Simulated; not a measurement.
## What a change of settings does to a run on LaZn

The cell is COD entry 9008827, as deposited and not checked against the literature; nothing was relaxed.

First run: DFT, PBE, all-electron PAW with datasets made for the crystal, scalar-relativistic.

Command: `dft run input.yaml --threads 1 --pin off --max-ram 2048MiB --backend cpu --events-out ev --progress --plain --runs-dir out` The run took 20 s on 1 thread of Intel(R) Xeon(R) Platinum 8259CL CPU @ 2.50GHz (Skylake/Cascade Lake), on a shared host, peak memory 0.49 GiB.

```yaml
crystal:
  lattice:
    - [3.75, 0.0, 0.0]
    - [0.0, 3.75, 0.0]
    - [0.0, 0.0, 3.75]
  atoms:
    - { symbol: La, position: [0.5, 0.5, 0.5] }
    - { symbol: Zn, position: [0.0, 0.0, 0.0] }
kpoints:
  mp_grid: { grid: [9, 9, 9] }
  band_path:
    path:
      - [0.0, 0.0, 0.0]
      - [0.0, 0.5, 0.0]
      - [0.5, 0.5, 0.0]
      - [0.0, 0.0, 0.0]
      - [0.5, 0.5, 0.5]
      - [0.0, 0.5, 0.0]
      - [0.5, 0.5, 0.5]
      - [0.5, 0.5, 0.0]
    npoints: 8
scf:
  occupations: { method: fermi_dirac, width: 0.05 }
hamiltonian:
  xc: pbe
  pseudopotentials: { kind: all_electron, datasets: crystal }
output:
  forces: true
  stress: true
  eigenvalues: true
  efg: { contact_densities: true }
```

Result: converged; pressure 0.66 GPa; 10 SCF iterations.

Spin–orbit coupling is left out, though it moves levels of the heavy atoms by tenths of an eV or more.

A second input differs as follows:

```diff
@@ -1,7 +1,7 @@
 crystal:
   lattice:
-    - [3.75, 0.0, 0.0]
-    - [0.0, 3.75, 0.0]
-    - [0.0, 0.0, 3.75]
+    - [1.98441375, 0.0, 0.0]
+    - [0.0, 1.98441375, 0.0]
+    - [0.0, 0.0, 1.98441375]
   atoms:
     - { symbol: La, position: [0.5, 0.5, 0.5] }
@@ -22,4 +22,5 @@
 scf:
   occupations: { method: fermi_dirac, width: 0.05 }
+  max_iter: 60
 hamiltonian:
   xc: pbe
```

**Question.** What is wrong with it, and what does the program do?

**Answer.** The fault is a lattice far too small. The run converged; pressure 5391.9 GPa; 16 SCF iterations. The numbers describe a strongly squeezed or stretched cell, not the crystal at ambient pressure. The log ends:
```
  P = ⅓ Tr σ = 5391.9092 GPa (53919.092 kbar)
  It holds what live shells' own plane waves past their cutoff add
--- PAW observables at the nuclei: V_zz in 10²¹ V/m², potentials from the cell's mean, atoms counted from 1 ---
  atom   1  La V_zz =    +0.000000   η = 0.0000   by run symmetry: forbidden
            electrostatic potential = -9967.413610 V   contact ρ = 2246467.763167 e/Å³
  atom   2  Zn V_zz =    -0.000000   η = 0.0000   by run symmetry: forbidden
            electrostatic potential = -4020.576500 V   contact ρ = 166799.078841 e/Å³
--- Band table (eV; the first three rows and the last of 35) ---
  k-point 0: bands = ["-45.7203", "0.0712", "0.0712", "0.0712", "4.3462", "4.3462", "5.2696", "5.2696", "5.2696", "43.3512", "65.7775", "65.7775", "72.9919", "72.9919", "72.9919", "80.0481", "80.0481", "80.0481", "93.7131", "93.7131", "93.7131", "93.8844", "93.8844", "102.0858", "108.7710", "108.7710", "108.7710", "111.4894"]
  k-point 1: bands = ["-45.7043", "-0.0615", "0.0266", "0.0266", "4.3550", "4.4907", "5.2749", "5.2993", "5.2993", "43.9225", "65.5089", "65.7751", "71.9063", "71.9063", "72.8914", "78.5858", "81.6459", "81.6459", "92.4739", "93.8874", "94.2907", "94.2907", "94.7293", "102.3085", "108.6920", "108.7923", "108.7923", "112.9258"]
  k-point 2: bands = ["-45.6640", "-0.3861", "-0.0847", "-0.0847", "4.3774", "4.8522", "5.2883", "5.3729", "5.3729", "45.5918", "64.0480", "65.7679", "70.0422", "70.0422", "72.6411", "76.4143", "85.1148", "85.1148", "91.0367", "93.1679", "95.2167", "95.7796", "95.7796", "102.8834", "107.4132", "108.8372", "108.8372", "116.2026"]
  k-point 34: bands = ["-45.3915", "-1.2946", "-1.2946", "-1.2155", "5.4897", "5.5942", "5.5942", "5.9967", "5.9967", "58.3063", "59.3952", "59.3952", "74.8174", "74.8174", "74.8491", "78.1473", "80.7695", "80.7695", "84.7555", "84.7555", "85.9227", "90.7817", "103.2706", "103.3307", "103.3307", "103.9738", "104.0710", "104.0710"]
```
